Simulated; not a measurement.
Al2Cu: a faulty run and its cure

The input below was meant for crystalline Al2Cu, with r2SCAN, plane waves and PAW.

```yaml
crystal:
  lattice:
    - [4.105182, 0.0, 0.0]
    - [0.0, 4.105182, 0.0]
    - [0.0, 0.0, 2.891313]
  atoms:
    - { symbol: Al, position: [0.5, 0.0, 0.5] }
    - { symbol: Al, position: [0.0, 0.5, 0.5] }
    - { symbol: Cu, position: [0.0, 0.0, 0.0] }
basis:
  ecutwfc: 500
kpoints:
  mp_grid: { grid: [10, 10, 14] }
hamiltonian:
  xc: PW91x
scf:
  occupations: { method: gaussian, width: 0.1 }
output:
  forces: true
  stress: true
  eigenvalues: true
```

Command:

```bash
dft run input.yaml --threads 1 --pin off --max-ram 2560MiB --backend cpu --events-out ev --progress --plain --runs-dir out
```

Output, shortened:

```text
Error: YAML parse error: error: line 15 column 7: hamiltonian.xc: unknown variant `PW91x`, expected one of `lda`, `lda-pw`, `pw92`, `pbe`, `pbesol`, `rpbe`, `revpbe`, `blyp`, `pbe0`, `revpbe0`, `b3lyp`, `b3lyp5`, `hse06`, `wpbeh`, `hiss`, `lc_wpbe`, `cam_b3lyp`, `hf`, `r2scan`, `r2scanh`, `r2scan0`, `r2scan50`
  --> <input>:15:7
   |
13 |   mp_grid: { grid: [10, 10, 14] }
14 | hamiltonian:
15 |   xc: PW91x
   |       ^ hamiltonian.xc: unknown variant `PW91x`, expected one of `lda`, `lda-pw`, `pw92`, `pbe`, `pbesol`, `rpbe`, `revpbe`, `blyp`, `pbe0`, `revpbe0`, `b3lyp`, `b3lyp5`, `hse06`, `wpbeh`, `hiss`, `lc_wpbe`, `cam_b3lyp`, `hf`, `r2scan`, `r2scanh`, `r2scan0`, `r2scan50`
16 | scf:
17 |   occupations: { method: gaussian, width: 0.1 }
   |
```

Question: Which fault does the input hold?
A. A key that the program doesn't know
B. A functional's name that the program doesn't know
C. No empty bands beside a smearing
D. Lattice vectors in bohr read as angstrom
E. A Hubbard U on a shell that the atom lacks

Answer: B. The name isn't in the program's list. The cure is a listed name.

The change to the input:

```diff
 hamiltonian:
-  xc: PW91x
+  xc: r2scan
```

Result of the mended run: no gap, a pressure of -2.16 GPa.

Time of the mended run: 13 s on 1 thread of Intel(R) Xeon(R) Platinum 8375C CPU @ 2.90GHz (Ice Lake), on a shared host, peak memory 0.57 GiB.